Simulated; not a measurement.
## ZnO: from supercell energies to defect levels (Zn interstitial)

Method: DFT PBE, scalar-relativistic, plane waves, PAW. (420 eV cutoff, 2×2×2 k-mesh, shifted by half a step, Gaussian smearing of 0.01 eV, collinear spin in charge +1 alone)

Host crystal, relaxed:

```
Zn O
1.0
     3.27939    0.00000    0.00000
    -1.63970    2.84004    0.00000
     0.00000    0.00000    5.29323
Zn O
2 2
Cartesian
  1.6397 0.9467 2.6498
  0.0000 1.8934 0.0032
  1.6397 0.9467 4.6565
  0.0000 1.8934 2.0099
```

The Zn interstitial was set at (0.000, 0.000, 0.458) of the host cell, in a supercell of 36 sites (444 Å³), relaxed at fixed cell in each charge q, from a start with the atoms near it displaced at random. In charges +2, +1, 0 some atom moved by up to 1.4 Å, so the relaxed defect can differ in kind from the start: near the site, 3 Zn at 1.91 Å, 3 O at 1.94 Å became 3 O at 2.00 Å, 1 Zn at 2.47 Å, 2 Zn at 2.48 Å (charge +2); 1 O at 2.01 Å, 2 O at 2.02 Å, 3 Zn at 2.46 Å (charge +1); 3 O at 2.03 Å, 3 Zn at 2.44 Å (charge 0). The host's Kohn–Sham gap is 0.74 eV and its static dielectric constant 10.9 (mean). For each charge: the supercell's free energy over the neutral one with q electrons exchanged at the valence band top, F(q) − F(0) + qE_v; the image-charge term; and the term that aligns the potential far from the defect with the host's.

| q | F(q) − F(0) + qE_v (eV) | image charge (eV) | alignment (eV) |
| --- | --- | --- | --- |
| +2 | -4.647 | 0.988 | 0.703 |
| +1 | -2.405 | 0.247 | 0.440 |
| 0 | 0.000 | 0.000 | 0.000 |

Question: Add the terms and find the levels between neighbouring charges, ε(q/q′) = [A(q′) − A(q)]/(q − q′), with and without the two corrections.

Answer: A(q): -2.956 eV for +2, -1.718 eV for +1, 0.000 eV for 0.
```tsv
level	corrected (eV over E_v)	uncorrected (eV)
(+2/+1)	1.24	2.24
(+1/0)	1.72	2.41
```

As a check, a point charge in a simple cubic cell of this volume has q²αe²/(2εL) = 0.246 q² eV (e² = 14.40 eV Å, α = 2.837, L = 7.63 Å); the shape of the real cell and the anisotropy of ε can change it somewhat. The term grows as q², so it pushes donor levels down and acceptor levels up.

Question: Which of these charges is lowest with the Fermi level at the valence band top, at mid-gap and at the conduction band bottom?

Answer: The line A(q) + qE_F that lies lowest gives the charge: +2 at E_F = 0.00 eV, +2 at E_F = 0.37 eV, +2 at E_F = 0.74 eV. (+2/+1) and (+1/0) fall outside this Kohn–Sham gap, so the change of charge isn't reached within it; the real gap is usually wider and may hold a localised level, while a level that comes from a carrier in the host's bands only marks the band edge and moves with it. In charge +1 the cell has partly filled levels, from a carrier spread over the host's bands, a defect level that the small cell broadens into a band, or a degenerate defect level, so the levels beside it are doubtful. In charge +1 the extra carrier may sit in the host's bands, sampled away from their edge; a term of -0.49 eV would put the level beside it at that edge (it also undoes corrections that don't apply to a spread carrier) and isn't included above. In charge 0 the extra carrier may sit in the host's bands, sampled away from their edge; a term of -1.39 eV would put the level beside it at that edge (it also undoes corrections that don't apply to a spread carrier) and isn't included above. Charges beyond those computed could lie lower near the band edges.

Question: The neutral defect forms at 3.21 eV with atoms taken from and returned to the elements. What are the formation energies at those three Fermi levels, and what share of sites would hold the defect at 1200 K with E_F at mid-gap, if the host still stood at that temperature?

Answer: E_f = E_f(0) + A(q) + qE_F = 0.26, 1.00, 1.74 eV. In the dilute limit the share is exp(−E_f/k_BT) = exp(−0.999/0.1034) = 6.4×10⁻⁵, leaving out degeneracy and vibrational entropy. This is the Zn-rich limit; a poorer supply of Zn, or a competing compound of it, raises E_f. The small cell and the narrow Kohn–Sham gap leave errors of tenths of an eV or more, which change the share by orders of magnitude.

The zinc interstitial behaves as a double donor: among the charges computed, +2 lies lowest across the whole Kohn–Sham gap. The chemistry is simple. Interstitial Zn brings two 4s electrons, while the bottom of the ZnO conduction band is itself largely Zn 4s in character, so the electrons can pass to the host and leave a closed-shell 3d¹⁰ ion. The formal levels above the gap therefore shouldn't be read as deep donor states or as a measure of donor binding.

The relaxed distances fit this picture. From +2 to neutral, the nearest O atoms move out only from 2.00 to 2.03 Å and the nearest Zn atoms draw in slightly, as expected if added electrons weakly screen the ion's attraction to O and its repulsion from Zn.

Because the donor is charged, its formation energy rises with the Fermi level, from 0.26 to 1.74 eV across the gap. It is thus more likely to compensate holes in p-type material than to form abundantly in n-type material. Whether it persists after growth depends also on its migration barrier, which isn't computed.

Cost: 6 of the runs behind this (inputs of 2 to 37 atoms) took 4.3 s to 5 min of wall time each (median 61 s), on 1 to 4 threads of Arm Neoverse V2 or Intel Xeon 6975P-C (Granite Rapids), where recorded. Of these: PBE single point (36 atoms), 4.3 s on 4 threads; PBE relaxation (3 runs, 37 atoms), 82 s to 5 min each on 4 threads. Launch command of the longest: `dft run input.yaml --threads 4 --pin off --max-ram 10240MiB --backend cpu --events-out ev --progress --plain --runs-dir out`. This isn't a like-for-like benchmark. Some machines were shared with other jobs. The program was a development build.
